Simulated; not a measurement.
Crystal: CuO (Tenorite).

```
Cu O
1.0
     2.34185   -1.71130    0.00000
     2.34185    1.71130    0.00000
    -0.85003    0.00000    5.05787
Cu O
2 2
Direct
  0.50000 0.00000 0.50000
  0.00000 0.50000 0.00000
  0.41840 0.58160 0.75000
  0.58160 0.41840 0.25000
```

Base run:

```yaml
Program: an electronic-structure code
Functional: PBE
Potentials_or_basis: built-in PAW
Cutoff: "420 eV (not typed: the program's choice for these potentials)"
k_mesh: 13 × 13 × 7
Occupations: fermi-dirac, width 0.05 eV
Spin: no spin polarisation
```

Its results: band gap on the k mesh none (metal or under the smearing width); pressure 5.7 GPa; largest force 0.268 eV/Å.

Task: The run is repeated on the same cell with these changes: functional from PBE to BPBE; k mesh from 13 × 13 × 7 to 10 × 10 × 5. What comes out?

Result: Band gap on the k mesh none (metal or under the smearing width); pressure 5.2 GPa; largest force 0.268 eV/Å.

Several settings changed at once, so the effect can't be laid on one alone.

Caveats: the run has no spin polarisation; semilocal functionals often make such compounds metallic where correlation or magnetic order opens a gap, which also shifts bond lengths; the PAW data sets come from PBE, with cores solved anew for the run's functional, which leaves a small shift of forces and pressure (some runs).

Wall times with 4 atoms in the input: BPBE band structure, 23 s; PBE single point, 27 s. They ran on 2 threads of Intel Xeon at 2.5 GHz (Skylake/Cascade Lake). Launch command: `dft run input.yaml --threads 2 --pin off --max-ram 5120MiB --backend cpu --events-out ev --progress --plain --runs-dir out`. This isn't a like-for-like benchmark. The hosts were shared with other jobs. The program was a development build.
